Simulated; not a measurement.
# MnSi (P2_13): from the first guess to the electronic structure

What volume does MnSi (P2_13) take, and is it a metal or an insulator at this level? The pressure is brought towards zero step by step, and the electronic structure follows.

The COD entry's cell or inner coordinates are ideal or old and differ from later refinements, so a difference from it is no clean test against experiment.

Computed with an electronic-structure code (DFT PBE, scalar-relativistic, plane waves, PAW, unless a step's input says otherwise).

Spin polarisation is switched off on purpose; where the compound carries moments, volume, stiffness and gap are then not the real material's.

**1. The starting structure**

Symmetry: P2_13, No. 198, cubic system. Conventional cell: a = 4.548 Å, b = 4.548 Å, c = 4.548 Å, α = 90.00°, β = 90.00°, γ = 90.00°. Mn (site symmetry 3) has 7 Si at 2.30 to 2.53 Å as nearest neighbours. Around Si (site symmetry 3) lie 7 Mn at 2.30 to 2.53 Å.

Structure file:

```
CELL_PARAMETERS angstrom
4.54800 0.00000 0.00000
0.00000 4.54800 0.00000
0.00000 0.00000 4.54800
ATOMIC_POSITIONS crystal
Mn 0.13800 0.13800 0.13800
Mn 0.36200 0.86200 0.63800
Mn 0.63800 0.36200 0.86200
Mn 0.86200 0.63800 0.36200
Si 0.84600 0.84600 0.84600
Si 0.65400 0.15400 0.34600
Si 0.34600 0.65400 0.15400
Si 0.15400 0.34600 0.65400
```

**2. Relaxing cell and atoms**

File input.yaml:

```yaml
crystal:
  lattice:
    - [4.548, 0.0, 0.0]
    - [0.0, 4.548, 0.0]
    - [0.0, 0.0, 4.548]
  atoms:
    - { symbol: Mn, position: [0.138, 0.138, 0.138] }
    - { symbol: Mn, position: [0.362, 0.862, 0.638] }
    - { symbol: Mn, position: [0.638, 0.362, 0.862] }
    - { symbol: Mn, position: [0.862, 0.638, 0.362] }
    - { symbol: Si, position: [0.846, 0.846, 0.846] }
    - { symbol: Si, position: [0.654, 0.154, 0.346] }
    - { symbol: Si, position: [0.346, 0.654, 0.154] }
    - { symbol: Si, position: [0.154, 0.346, 0.654] }
basis:
  ecutwfc: 420
  ecutrho_ratio: 4
kpoints:
  mp_grid: { grid: [8, 8, 8] }
hamiltonian:
  xc: pbe
scf:
  occupations: { method: gaussian, width: 0.05 }
output:
  forces: true
  stress: true
  eigenvalues: true
relax:
  f_tol: 0.01
  max_steps: 60
  cell: { stress_tol: 0.04 }
```

Launch:

```sh
$ dft run input.yaml --threads 2 --pin off --max-ram 5120MiB --backend cpu --events-out ev --progress --plain --runs-dir out
```

After this run come: The electronic structure.

Before running it: what results should come out? Wanted: space group; conventional cell; volume; pressure; gap; states at the Fermi level; Bader charges.

The runs gave:

```
                 quantity                                                                      value
              space group                                                            P2_13 (No. 198)
        conventional cell  a = 4.497 Å, b = 4.497 Å, c = 4.497 Å, α = 90.00°, β = 90.00°, γ = 90.00°
                   volume                                                             11.370 Å³/atom
                 pressure                                                                   0.00 GPa
                      gap                                                               none (metal)
states at the Fermi level                                                        8.9 per eV per cell
            Bader charges                                                       Mn +0.00; Si -0.00 e
```

Over the one relaxation shown the cell moved from 11.76 to 11.37 Å³/atom, a change of -3.3 %, where the pressure is zero within 0.01 GPa. There is no gap at this level of theory; the largest share of the states at the Fermi level is Mn 3d (95 % of the projected weight). The Bader charges are near zero. Against the measured lattice constant a of MnSi, 4.556 Å (300 K; quoted in “Strain in epitaxial MnSi films on Si(111) in the thick film limit studied by polarization-dependent extended x-ray absorption fine structure”, 2016, arxiv:1611.07736), the calculated 4.497 Å is off by -1.3 %. 2 values of this kind are on record (4.556 to 4.558 Å); this one was drawn at random among those near their median. The calculation is for 0 K without zero-point motion. Spin polarisation wasn't allowed in this run.

**Sources of the measured values.**

The cubic lattice parameter is 4.5598 ± 0.0002 Å at 298 K, from X-ray measurements on a Bridgman-grown single crystal with a resistivity ratio of 230 [5]. Thermal expansion makes this larger than the static, zero-kelvin value by roughly 0.01 Å, and zero-point motion adds a smaller shift of the same sign.

The zone-centre phonons are known from two techniques. Raman scattering on a single crystal at 17 K resolves all nine predicted lines [1]:
- E: 196.9 and 323.4 cm⁻¹ (± 0.2)
- T₂: 200.9 and 318.6 cm⁻¹ (± 0.2); 244, 332 and 452 cm⁻¹ (± 1)
- A₁: 271 and 402 cm⁻¹ (± 1)

The 332 cm⁻¹ line is very weak and shows only as a shoulder on its stronger T₂ neighbour; its identification is supported by comparison with isostructural FeSi [1]. All the phonons harden on cooling, by about 3 to 6 cm⁻¹ between room temperature and 17 K [1].

Inelastic neutron scattering on floating-zone crystals at 40 K gives, at Γ and with an uncertainty of 0.5 meV, E modes at 24.3 and 40.0 meV, A modes at 33.6 and 49.7 meV, and T modes at 24.8, 30.2, 39.4, 41.4 and 55.9 meV [3]. After conversion of units, the two sets agree to about 2 cm⁻¹, within the neutron uncertainty, although the Raman data were taken in the magnetically ordered state and the neutron data above it. At R the lowest and highest modes lie at 21.7 and 53.6 meV [3].

For a floating-zone crystal, magnetometry puts the onset of helical order at 29.5 K; in fields above 6000 Oe the magnetisation saturates at 0.4 μB per Mn [6]. This is the moment of the field-polarised state. Spin fluctuations, which a static mean-field calculation omits, lower it.

Pressure suppresses the order. Weak transverse-field μSR on a single crystal gives these transition temperatures [4]:
- 0.23 GPa: 26.42 ± 0.07 K
- 0.68 GPa: 19.89 ± 0.06 K
- 1.11 GPa: 13.32 ± 0.04 K
- 1.25 GPa: 10.06 ± 0.04 K
- 1.39 GPa: 5.32 ± 0.07 K

At the highest of these pressures the fitted transition width is about 1 K, a sizeable fraction of the transition temperature itself. Thermal expansion measured with strain gauges under pressure places the loss of magnetic order at about 1.58 GPa, with the volume discontinuity of a first-order transition [8].

In the helical state at 5 K, zero-field μSR on a Czochralski-grown crystal gives a local field of 911 ± 2 G at one muon site, and a distribution between 959 ± 3 and 2071 ± 3 G at the other three [2]. These are fitted totals of dipolar and contact fields, so a calculation must include the implanted muon.

The complex refractive index at 532.3 nm and room temperature is 3.28 + 2.36i [1].

The molar heat capacity is 10.99 cal/(mol·°C) at 293 K, a compiled value from a reference work [7].

Sources

[1] "A Raman study of the temperature and magnetic field dependence of electronic and lattice properties in MnSi" (2014, arXiv:1401.2003)
[2] "Understanding the $\mu$SR spectra of MnSi without magnetic polarons" (2014, arXiv:1405.0140)
[3] "Chern numbers of topological phonon band crossing determined with inelastic neutron scattering" (2022, arXiv:2207.12142)
[4] "Origin of the suppression of magnetic order in MnSi under hydrostatic pressure" (2024, arXiv:2411.09569)
[5] "On the nature of the phase transition in the itinerant helimagnet MnSi" (2007, arXiv:cond-mat/0702460)
[6] "Magnetic molecular orbitals in MnSi" (2022, arXiv:2206.13699)
[7] a printed reference work, on specific heat of refractory nitrides, aluminides and silicides
[8] "Pressure Collapse of the Magnetic Ordering in MnSi via Thermal Expansion" (2009, arXiv:0901.4435)

“Strain in epitaxial MnSi films on Si(111) in the thick film limit studied by polarization-dependent extended x-ray absorption fine structure”, 2016, arxiv:1611.07736 quotes, for a bulk crystal of MnSi at 300 K: lattice constant a 4.556 Å.

Time and hardware: of two timed runs behind this (inputs of 8 atoms), the shorter needed 85 s of wall time and the longer 3.6 min, on 2 threads of Intel Xeon at 2.5 GHz (Skylake/Cascade Lake). The hosts were shared, so the times are rough. The program was a development build.
